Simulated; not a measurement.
## Be₂C, one cell by several methods

```
Be C
1.0
     0.00000    2.16500    2.16500
     2.16500    0.00000    2.16500
     2.16500    2.16500    0.00000
Be C
2 1
Direct
  0.25000 0.25000 0.25000
  0.75000 0.75000 0.75000
  0.00000 0.00000 0.00000
```

Atoms are numbered in the order listed.

The cell comes from COD entry 9009053, which wasn't checked; take it as a given geometry.

Methods: DFT, LDA, PAW with the program's default frozen-core files, scalar-relativistic; DFT, LDA, all-electron PAW with datasets made for the crystal, scalar-relativistic; DFT, LDA, all-electron LAPW, scalar-relativistic.

For PAW: a Γ-centred 14×14×14 k mesh, Fermi–Dirac smearing of 0.08 eV, cutoff 420 eV, no spin polarisation; the PAW files were made with PBE, and the program remakes their frozen cores for this functional. The crystal-made all-electron datasets (AE datasets) take a cutoff of 340 eV at this cell. LAPW targets a basis error of 0.5 meV/atom. The runs share mesh, smearing and spin set-up. Plane-wave (PAW) pressures include the program's estimate of the Pulay term.

Stress and pressure are positive in compression.

Levels count from the top of the valence band.

```tsv
quantity	PAW	AE datasets	LAPW
pressure (GPa)	-8.65	-8.78	-8.77
band gap (eV)	1.185	1.182	1.182
highest filled level at X (eV)	-4.740	-4.740	-4.741
lowest empty level at X (eV)	1.185	1.182	1.182
highest filled level at L (eV)	-1.839	-1.840	-1.840
lowest empty level at L (eV)	4.932	4.928	4.928
highest filled level at W (eV)	-5.858	-5.858	-5.858
lowest empty level at W (eV)	5.680	5.678	5.678
```

PAW's pressure differs from the LAPW value by +0.12 GPa. Datasets made for the crystal and LAPW share parts of one code, so their agreement isn't an independent check.

Cost: 3 timed runs behind this (inputs of 3 atoms) took 4.8 to 17 s of wall time each, on one thread of Intel Xeon 6975P-C (Granite Rapids). Launch command: `dft run input.yaml --threads 1 --pin off --max-ram 4096MiB --backend cpu --events-out ev --progress --plain --runs-dir out`. The hosts were shared with other jobs. The program was a development build.
